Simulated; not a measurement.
**ZrGeS: strain energy, fitted**

ZrGeS, P4/nmm, a = 3.637 Å, c = 8.078 Å. The structure is a COD entry; whether it is the stable form wasn't checked. The program: r2SCAN, PAW, 500 eV, Γ-centred 10×10×6 mesh on 6 atoms, Gaussian smearing 0.10 eV; no spin polarisation. Series: biaxial strain in the a-b plane, c and atoms relaxed; x is the strain in per cent. y is the free energy over the unstrained cell, V0 = 17.813 Å³/atom.

```
x (%) y (meV/atom)
 -3.0             ?
 -2.0         12.47
 -1.0          3.05
  0.0          0.00
  1.0          2.93
  2.0         11.41
  3.0         24.98
```

Question: Fit y = c2 x² + c3 x³ to the other rows, turn c2 into a modulus, and predict the missing energy.

Answer: Least squares on the rows shown. y = 2.9823 x² − 0.068499 x³. In eV per unit strain² c2 is 29.82; M is the biaxial modulus (E = M V0 ε²): 29.82 × 160.2 / (17.813) = 268 GPa. At x = -3.0 the fit asked for gives 28.69 meV/atom. The run gave 28.59 meV/atom, so the fit is 0.10 meV/atom too high, a small miss on the scale of the series.

Wall-clock times with 6 atoms in the input, where recorded: r2SCAN single point, 57 s; r2SCAN cell relaxation (6 runs), 3.6 to 6.2 min each. They ran on one thread of Arm Neoverse V1. Each time covers all that its run computed. The hosts were shared, and the program was a development build.
